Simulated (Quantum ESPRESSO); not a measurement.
**SiNi3: equation of state with LDA**

SiNi3:

```
Ni Si
1.0
     3.54200    0.00000    0.00000
     0.00000    3.54200    0.00000
     0.00000    0.00000    3.54200
Ni Si
3 1
Direct
  0.50000 0.50000 0.00000
  0.50000 0.00000 0.50000
  0.00000 0.50000 0.50000
  0.00000 0.00000 0.00000
```

| Quantity | Value |
| --- | --- |
| Program | Quantum ESPRESSO 7.5 |
| Task | equation of state |
| Functional | LDA |
| Potentials or basis | GBRV 1.5 LDA |
| Cutoff | 612 eV |
| Density cutoff | 4898 eV |
| k mesh | 8 × 8 × 8 |
| Occupations | fermi-dirac, width 0.05 eV |
| Spin | collinear spin, ferromagnetic start |
| Starting moments | [1.0, 1.0, 1.0, 0.0] μB |

```json
{
 "Equilibrium volume": "10.09 Å³/atom (rough: see the caveat)",
 "Bulk modulus": "260 GPa (rough)"
}
```

Energy against volume, from the lowest point:
```csv
volume (Å³/atom),energy (meV/atom)
10.443,0.00
10.665,14.51
10.887,34.72
11.109,59.94
11.331,89.57
11.554,123.06
11.776,159.93
```

All runs of the series together: 9.1 min on 2 threads of Arm Neoverse V1, with other jobs on the host.

Caveat: the minimum lies near or beyond the end of the volumes run.
